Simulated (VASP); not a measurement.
# CaF2 (Fluorite) (Fm-3m) in VASP: further runs

Runs on CaF2 (Fluorite). Level: LDA. Tasks: single point.

All numbers are computed with VASP 6.6.1; they aren't measurements. Logs are shortened: lines on timing, memory, paths and dates and some standing lists are left out, and cuts for length are marked.

## 1. The cell of the first run

It takes space group Fm-3m (No. 225, cubic). The conventional cell has a = 5.353 Å, b = 5.353 Å, c = 5.353 Å, α = 90.00°, β = 90.00°, γ = 90.00°. Ca (site symmetry m-3m) has 8 F at 2.32 Å within 3.1 Å. F (site symmetry -43m) has 4 Ca at 2.32 Å and 6 F at 2.68 Å within 3.1 Å.

## 2. Single point, LDA (strain -2%)

INCAR

```
SYSTEM = CaF2
ALGO = Normal
EDIFF = 1E-7
ENCUT = 520
GGA = CA
ISIF = 2
ISMEAR = 0
LASPH = .TRUE.
LCHARG = .TRUE.
LELF = .TRUE.
LREAL = .FALSE.
LUSENCCL = .FALSE.
LVHAR = .TRUE.
LWAVE = .FALSE.
NBANDS = 19
NELM = 80
PREC = Accurate
SIGMA = 0.01
```

KPOINTS

```
k-points
0
G
  6 6 6
  0 0 0
```

POSCAR

```
CaF2
1.0
    0.0000000000      2.6763800000      2.6763800000
    2.6763800000      0.0000000000      2.6763800000
    2.6763800000      2.6763800000      0.0000000000
Ca F
1 2
Direct
    0.0000000000      0.0000000000      0.0000000000
    0.2500000000      0.2500000000      0.2500000000
    0.7500000000      0.7500000000      0.7500000000
```

Potentials or basis: VASP PAW LDA potentials, release 64 (Ca_sv, F).

Launch:

```bash
cat potpaw_LDA.64/Ca_sv/POTCAR potpaw_LDA.64/F/POTCAR > POTCAR
mpirun -np 1 vasp_std > vasp.out
```

OUTCAR:

```text
SYSTEM = CaF2
   EDIFF = 1E-7
   ENCUT = 520
   GGA = CA
   ISIF = 2
   ISMEAR = 0
   LASPH = .TRUE.
   LREAL = .FALSE.
   NELM = 80
   PREC = Accurate

 ion  position               nearest neighbor table
   1  0.000  0.000  0.000-   3 2.32   3 2.32   3 2.32   2 2.32   3 2.32   2 2.32   2 2.32   2 2.32

   2  0.250  0.250  0.250-   1 2.32   1 2.32   1 2.32   1 2.32
   3  0.750  0.750  0.750-   1 2.32   1 2.32   1 2.32   1 2.32

  LATTYP: Found a face centered cubic cell.
 ALAT       =     5.3527600000

  Lattice vectors:

 A1 = (   0.0000000000,   2.6763800000,   2.6763800000)
 A2 = (   2.6763800000,   0.0000000000,   2.6763800000)
 A3 = (   2.6763800000,   2.6763800000,   0.0000000000)

Analysis of symmetry for initial positions (statically):
=====================================================================
 Subroutine PRICEL returns:
 Original cell was already a primitive cell.

 Routine SETGRP: Setting up the symmetry group for a
 face centered cubic supercell.

 Subroutine GETGRP returns: Found 48 space group operations
 (whereof 48 operations were pure point group operations)
 out of a pool of 48 trial point group operations.

The static configuration has the point symmetry O_h .

Analysis of symmetry for dynamics (positions and initial velocities):
=====================================================================
 Subroutine PRICEL returns:
 Original cell was already a primitive cell.

 Routine SETGRP: Setting up the symmetry group for a
 face centered cubic supercell.

 Subroutine GETGRP returns: Found 48 space group operations
 (whereof 48 operations were pure point group operations)
 out of a pool of 48 trial point group operations.

The dynamic configuration has the point symmetry O_h .

 Subroutine INISYM returns: Found 48 space group operations
 (whereof 48 operations are pure point group operations),
 and found     1 'primitive' translations

----------------------------------------------------------------------------------------

                                     Primitive cell

  volume of cell :      38.3419

  direct lattice vectors                    reciprocal lattice vectors
     0.000000000  2.676380000  2.676380000    -0.186819510  0.186819510  0.186819510
     2.676380000  0.000000000  2.676380000     0.186819510 -0.186819510  0.186819510
     2.676380000  2.676380000  0.000000000     0.186819510  0.186819510 -0.186819510

  length of vectors
     3.784972894  3.784972894  3.784972894     0.323580883  0.323580883  0.323580883

  position of ions in fractional coordinates (direct lattice)
     0.000000000  0.000000000  0.000000000
     0.250000000  0.250000000  0.250000000
     0.750000000  0.750000000  0.750000000

  ion indices of the primitive-cell ions
   primitive index   ion index
                 1           1
                 2           2
                 3           3

----------------------------------------------------------------------------------------

 KPOINTS: k-points

Automatic generation of k-mesh.
 Grid dimensions read from file:
 generate k-points for:    6    6    6

 Generating k-lattice:

  Cartesian coordinates                     Fractional coordinates (reciprocal lattice)
    -0.031136585  0.031136585  0.031136585     0.166666667  0.000000000  0.000000000
     0.031136585 -0.031136585  0.031136585     0.000000000  0.166666667  0.000000000
     0.031136585  0.031136585 -0.031136585     0.000000000  0.000000000  0.166666667

  Length of vectors
     0.053930147  0.053930147  0.053930147

  Shift w.r.t. Gamma in fractional coordinates (k-lattice)
     0.000000000  0.000000000  0.000000000

 Subroutine IBZKPT returns following result:
 ===========================================

 Found     16 irreducible k-points:

 Following reciprocal coordinates:
            Coordinates               Weight
  0.000000  0.000000  0.000000      1.000000
  0.166667  0.000000  0.000000      8.000000
  0.333333  0.000000  0.000000      8.000000
  0.500000  0.000000  0.000000      4.000000
  0.166667  0.166667  0.000000      6.000000
  0.333333  0.166667  0.000000     24.000000
[... 8 lines left out ...]
 -0.333333  0.333333  0.166667     24.000000
 -0.333333  0.500000  0.166667     12.000000
   k-points           NKPTS =     16   k-points in BZ     NKDIM =     16   number of bands    NBANDS=     19
   number of dos      NEDOS =    301   number of ions     NIONS =      3
   total plane-waves  NPLWV =  21952
   dimension x,y,z NGX =    28 NGY =   28 NGZ =   28
   dimension x,y,z NGXF=    56 NGYF=   56 NGZF=   56
   ions per type =               1   2
   NGX,Y,Z   is equivalent  to a cutoff of  12.30, 12.30, 12.30 a.u.
   NGXF,Y,Z  is equivalent  to a cutoff of  24.60, 24.60, 24.60 a.u.
 SYSTEM =  CaF2
   PREC   = accura    normal or accurate (medium, high low for compatibility)
   ISTART =      0    job   : 0-new  1-cont  2-samecut
   ICHARG =      2    charge: 1-file 2-atom 10-const
   ISPIN  =      1    spin polarized calculation?
   LNONCOLLINEAR =      F non collinear calculations
   LSORBIT =      F    spin-orbit coupling
   LASPH  =      T    aspherical Exc in radial PAW
   ENCUT  =  520.0 eV  38.22 Ry    6.18 a.u.   7.04  7.04  7.04*2*pi/ulx,y,z
   NELM   =     80;   NELMIN=  2; NELMDL= -5     # of ELM steps
   EDIFF  = 0.1E-06   stopping-criterion for ELM
   LREAL  =      F    real-space projection
   EDIFFG = 0.1E-05   stopping-criterion for IOM
   NSW    =      0    number of steps for IOM
   IBRION =     -1    ionic relax: 0-MD 1-quasi-New 2-CG
   NFREE  =      0    steps in history (QN), initial steepest desc. (CG)
   ISIF   =      2    stress and relaxation
   ISYM   =      2    0-nonsym 1-usesym 2-fastsym
   POTIM  = 0.5000    time-step for ionic-motion
   TEBEG  =    0.0;   TEEND  =   0.0 temperature during run
   PSTRESS=    0.0 pullay stress
   NELECT =      24.0000    total number of electrons
   NUPDOWN=      -1.0000    fix difference up-down
   EMIN   =  10.00;   EMAX   =-10.00  energy-range for DOS
   EFERMI =   0.00;   METHOD = LEGACY
   ISMEAR =     0;   SIGMA  =   0.01  broadening in eV -4-tet -1-fermi 0-gaus
   EFERMI_NEDOS =   21; number of points for ismear=-14 and -15
   IALGO  =     38    algorithm
   IMIX   =      4    mixing-type and parameters
     AMIX     =   0.40;   BMIX     =  1.00
     AMIX_MAG =   1.60;   BMIX_MAG =  1.00
  volume/ion in A,a.u.               =      12.78        86.25
  Fermi-wavevector in a.u.,A,eV,Ry     =   1.400407  2.646385 26.682910  1.961139
  Thomas-Fermi vector in A             =   2.523370
   LORBIT       =      0    0 simple, 1 ext, 2 COOP (PROOUT), +10 PAW based schemes
   GGA     = CA    functional components
   LHFCALC =     F    Hartree Fock is set to
   AEXX    =    0.0000 exact exchange contribution
   IVDW    =     0    specifies the selected vdW correction
   LEPSILON=     F    determine dielectric tensor
   LRPA    =     F    only Hartree local field effects (RPA)
 non-spin polarized calculation
 Gauss-broadening in eV      SIGMA  =   0.01
  energy-cutoff  :      520.00
  volume of cell :       38.34
 maximum number of plane-waves:      1056
   NGX = 15   NGY = 15   NGZ = 15

 number of electron      24.0000001 magnetization

 Free energy of the ion-electron system (eV)
  ---------------------------------------------------
  ext. energy  EPLUGINS =         0.00000000
  ---------------------------------------------------
  free energy    TOTEN  =       -19.00711148 eV

  energy without entropy =      -19.00711148  energy(sigma->0) =      -19.00711148

 E-fermi :  -0.8771     XC(G=0): -10.6788

 val. band max:       -1.0167587479   @ k =   0.5000   0.5000   0.0000
 cond. band min:       6.2463336639   @ k =   0.0000   0.0000   0.0000
 fundamental gap:      7.2630924119
 Fermi energy:        -0.8770913739

 k-point     1 :       0.0000    0.0000    0.0000
  band No.  band energies     occupation
      1     -36.1753      2.00000
      2     -20.7013      2.00000
      3     -19.7847      2.00000
      4     -17.4144      2.00000
      5     -17.4144      2.00000
      6     -17.4144      2.00000
[... 11 lines left out ...]
     18      10.6600      0.00000
     19      15.9703      0.00000

 k-point     2 :       0.1667    0.0000    0.0000
  band No.  band energies     occupation
      1     -36.1623      2.00000
      2     -20.7864      2.00000
      3     -19.8744      2.00000
      4     -17.4293      2.00000
      5     -17.4293      2.00000
      6     -17.2677      2.00000
[... 11 lines left out ...]
     18      10.5773      0.00000
     19      14.8628      0.00000

 k-point     3 :       0.3333    0.0000    0.0000
  band No.  band energies     occupation
      1     -36.1362      2.00000
      2     -20.8840      2.00000
      3     -20.1336      2.00000
      4     -17.4589      2.00000
      5     -17.4589      2.00000
      6     -16.9571      2.00000
[... 11 lines left out ...]
     18      10.4132      0.00000
     19      13.4034      0.00000

 k-point     4 :       0.5000    0.0000    0.0000
  band No.  band energies     occupation
      1     -36.1231      2.00000
      2     -20.8912      2.00000
      3     -20.3028      2.00000
      4     -17.4735      2.00000
      5     -17.4735      2.00000
      6     -16.7975      2.00000
[... 231 lines left out ...]
     18      11.2479      0.00000
     19      14.5669      0.00000

 k-point    15 :      -0.3333    0.3333    0.1667
  band No.  band energies     occupation
      1     -36.1102      2.00000
      2     -20.7632      2.00000
      3     -20.6238      2.00000
      4     -17.5353      2.00000
      5     -17.1055      2.00000
      6     -16.9528      2.00000
[... 11 lines left out ...]
     18      12.4320      0.00000
     19      13.9713      0.00000

 k-point    16 :      -0.3333    0.5000    0.1667
  band No.  band energies     occupation
      1     -36.1059      2.00000
      2     -20.9368      2.00000
      3     -20.4649      2.00000
      4     -17.5662      2.00000
      5     -17.2523      2.00000
      6     -16.7738      2.00000
[... 11 lines left out ...]
     18      13.7503      0.00000
     19      13.9143      0.00000

------------------------ aborting loop because EDIFF is reached ----------------------------------------

  FORCE on cell =-STRESS in cart. coord.  units (eV):
  Direction    XX          YY          ZZ          XY          YZ          ZX
  --------------------------------------------------------------------------------------
  -------------------------------------------------------------------------------------
  Total       -0.2142785     -0.2142785     -0.2142785     -0.0000000      0.0000000      0.0000000
  in kB       -8.9539766     -8.9539766     -8.9539766     -0.0000000      0.0000000      0.0000000
  external PRESSURE =      -8.9539766 kB  Pullay stress =       0.0000000 kB

 VOLUME and BASIS-vectors are now :
 -----------------------------------------------------------------------------
  energy-cutoff  :      520.00
  volume of cell :       38.34
      direct lattice vectors                 reciprocal lattice vectors
     0.000000000  2.676380000  2.676380000    -0.186819510  0.186819510  0.186819510
     2.676380000  0.000000000  2.676380000     0.186819510 -0.186819510  0.186819510
     2.676380000  2.676380000  0.000000000     0.186819510  0.186819510 -0.186819510

 POSITION                                       TOTAL-FORCE (eV/Angst)
 -----------------------------------------------------------------------------------
      0.00000      0.00000      0.00000        -0.000000     -0.000000      0.000000
      1.33819      1.33819      1.33819         0.000000      0.000000     -0.000000
      4.01457      4.01457      4.01457        -0.000000     -0.000000      0.000000
 -----------------------------------------------------------------------------------
    total drift:                                0.000000      0.000000      0.000000

  FREE ENERGIE OF THE ION-ELECTRON SYSTEM (eV)
  ---------------------------------------------------
  free  energy   TOTEN  =       -19.0071114805 eV

  energy  without entropy=      -19.0071114805  energy(sigma->0) =      -19.00711148
```

Run time: 34 s. Hardware: 1 × NVIDIA H100 80GB with 1 thread of Intel Xeon Platinum 8481C at 2.70GHz (Sapphire Rapids), shared host; peak memory 1.2 GiB.

Results:

```yaml
Free_energy: -19.0071 eV
Pressure: -0.9 GPa
Band_gap_on_the_k_mesh: 7.26 eV, indirect (least direct gap 7.53 eV)
```

Levels at points of the mesh, in eV from the valence-band top:
| k point | band 10 | band 11 | band 12 | band 13 | band 14 | band 15 |
| --- | --- | --- | --- | --- | --- | --- |
| (0.00, 0.00, 0.00) | -0.27 | -0.27 | -0.27 | 7.26 | 9.25 | 9.25 |
| (0.50, 0.00, 0.00) | -1.35 | -0.89 | -0.89 | 9.51 | 9.51 | 10.05 |
| (0.50, 0.50, 0.00) | -0.42 | -0.42 | 0.00 | 8.02 | 9.77 | 10.33 |

Caveat: the cell differs from its parent crystal (strain -2%).

## 3. Single point, LDA (strain +2%)

INCAR

```
SYSTEM = CaF2
PREC = Accurate ; ENCUT = 520
EDIFF = 1E-7 ; ISMEAR = 0
SIGMA = 0.01 ; LREAL = .False.
LASPH = .True. ; NELM = 80
ALGO = Normal ; ISIF = 2
LWAVE = .False. ; LCHARG = .False.
GGA = CA ; NBANDS = 19
LUSENCCL = .False.
```

KPOINTS

```
regular mesh
0
Gamma
  6 6 6
  0 0 0
```

POSCAR

```
CaF2
1.0
    0.0000000000      2.7856200000      2.7856200000
    2.7856200000      0.0000000000      2.7856200000
    2.7856200000      2.7856200000      0.0000000000
Ca F
1 2
Direct
    0.0000000000      0.0000000000      0.0000000000
    0.2500000000      0.2500000000      0.2500000000
    0.7500000000      0.7500000000      0.7500000000
```

Potentials or basis: VASP PAW LDA potentials, release 64 (Ca_sv, F).

Launch:

```bash
cat potpaw_LDA.64/Ca_sv/POTCAR potpaw_LDA.64/F/POTCAR > POTCAR
mpirun -np 1 vasp_std > vasp.out
```

Wall time 36 s (1 × NVIDIA H100 80GB with 1 thread of Intel Xeon Platinum 8481C at 2.70GHz (Sapphire Rapids), shared host); peak memory 1.2 GiB.

It converged, with:

```yaml
Free_energy: -18.8374 eV
Pressure: -9.8 GPa
Band_gap_on_the_k_mesh: 6.57 eV, indirect (least direct gap 6.82 eV)
```

Levels at points of the mesh, in eV from the valence-band top:
```
           k point  band 8  band 9  band 10  band 11  band 12  band 13  band 14  band 15  band 16  band 17
(0.00, 0.00, 0.00)   -1.99   -1.99    -0.25    -0.25    -0.25     6.57     8.80     8.80    10.73    10.73
(0.50, 0.00, 0.00)   -1.42   -1.26    -1.20    -0.81    -0.81     9.00     9.00     9.26    10.01    10.50
(0.50, 0.50, 0.00)   -1.60   -1.60    -0.34    -0.34     0.00     7.71     9.08     9.69    10.43    10.43
```

Caveat: the cell differs from its parent crystal (strain +2%).
